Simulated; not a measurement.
**Generalised stacking fault in SnS$_{2}$**

Theory: DFT PBE+D3(BJ), scalar-relativistic, plane waves, PAW. The runs took a 420 eV cutoff, a Γ-centred 8×8×3 mesh and Gaussian smearing (0.05 eV). No spin polarisation. Energies are free energies at this smearing, counted from the undisturbed cell; pressure is positive in compression.

The starting cell (relaxed at this level; this form isn't the usual structure):

```yaml
crystal:
  lattice:
    - [-3.66851, 0.00000, 0.00000]
    - [-1.83425, -3.17702, 0.00000]
    - [0.00000, 0.00000, 11.65268]
  atoms:
    - { symbol: Sn, position: [0.33333, 0.33333, 0.25013] }
    - { symbol: Sn, position: [0.66667, 0.66667, 0.75013] }
    - { symbol: S, position: [0.66667, 0.66667, 0.37693] }
    - { symbol: S, position: [0.33333, 0.33333, 0.87693] }
    - { symbol: S, position: [0.00000, 0.00000, 0.62309] }
    - { symbol: S, position: [0.00000, 0.00000, 0.12309] }
```

The cut lies on the cell's a–b face, a (0 0 1) plane (indices in the standard cell, whose axes needn't be the Cartesian ones shown) of area 11.65 Å², between layers 2.87 Å apart. Vector c is tilted by f times 1·a + 1·b (length 6.354 Å) with the atoms' Cartesian places fixed: one unrelaxed fault a cell.

```tsv
f	γ (mJ/m²)	shear traction, the slope of γ along the slip (GPa)	gap on the mesh (eV)
0.0000	0	0.0	1.09
0.0833	38	1.6	0.99
0.1667	171	3.3	0.83
0.2500	?	?	0.70
0.3333	453	0.0	0.69
0.4167	357	-3.2	0.77
0.5000	171	?	?
0.5833	39	-1.6	1.15
0.6667	0	0.0	1.23
0.7500	19	0.5	1.11
0.8333	35	0.0	1.00
0.9167	?	-0.5	?
```

**Question.** Give the withheld values.

**Answer.** γ (mJ/m²) at f = 0.2500: 357; shear traction, the slope of γ along the slip (GPa) at f = 0.2500: 3.2; shear traction, the slope of γ along the slip (GPa) at f = 0.5000: -3.3; gap on the mesh (eV) at f = 0.5000: 0.98; γ (mJ/m²) at f = 0.9167: 19; gap on the mesh (eV) at f = 0.9167: 0.99.

Cost: 12 runs of about 3.5 core-minutes in all, on Intel Xeon Platinum 8488C (Sapphire Rapids) (shared hosts).